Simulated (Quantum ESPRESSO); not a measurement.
The system is NbW.

```
CELL_PARAMETERS angstrom
1.61743 -2.27363 0.00000
1.61743 2.27363 0.00000
0.00000 0.00000 4.59849
ATOMIC_POSITIONS crystal
W 0.50000 0.50000 0.50000
Nb 0.00000 0.00000 0.00000
```

The cell comes from a database or a generator and needn't be the stable form of this composition.

```yaml
Program: Quantum ESPRESSO 7.5
Task: single point
Functional: PBE
Potentials_or_basis: SSSP 1.3 efficiency PBE
Cutoff: 748 eV
Density_cutoff: 5987 eV
k_mesh: 10 × 10 × 6
Occupations: fermi-dirac, width 0.05 eV
Spin: no spin polarisation
```

On this cell: pressure 0.5 GPa; largest force under 0.003 eV/Å; band gap on the k mesh none (metal or under the smearing width).

The same run follows on a disturbed copy (atoms moved at random, drawn with an rms of 0.05 Å):

```
W Nb
1.0
     1.61743   -2.27363    0.00000
     1.61743    2.27363    0.00000
     0.00000    0.00000    4.59849
W Nb
1 1
Cartesian
  1.6121 0.0307 2.3159
  0.0194 0.0388 0.0143
```

Task: What does the disturbed cell give?

Result: The energy (extrapolated to zero smearing) moves by +1.3 meV/atom; pressure 0.6 GPa; largest force 0.193 eV/Å; band gap on the k mesh none (metal or under the smearing width).

Forces on the atoms (eV/Å):
```
W    0.184  0.050 -0.027
Nb  -0.184 -0.050  0.027
```

Stress tensor (GPa, compression positive):
```
 0.25 -0.01  0.00
-0.01  0.74  0.00
 0.00  0.00  0.66
```

Timing: of two timed runs behind this (PBE single point; inputs of 2 atoms), the shorter took 78 s of wall time and the longer 2.7 min, on one thread of Arm Neoverse V1. Launch command of the longer: `OMP_NUM_THREADS=1 pw.x -in pw.in > pw.out`. The hosts were shared with other jobs.
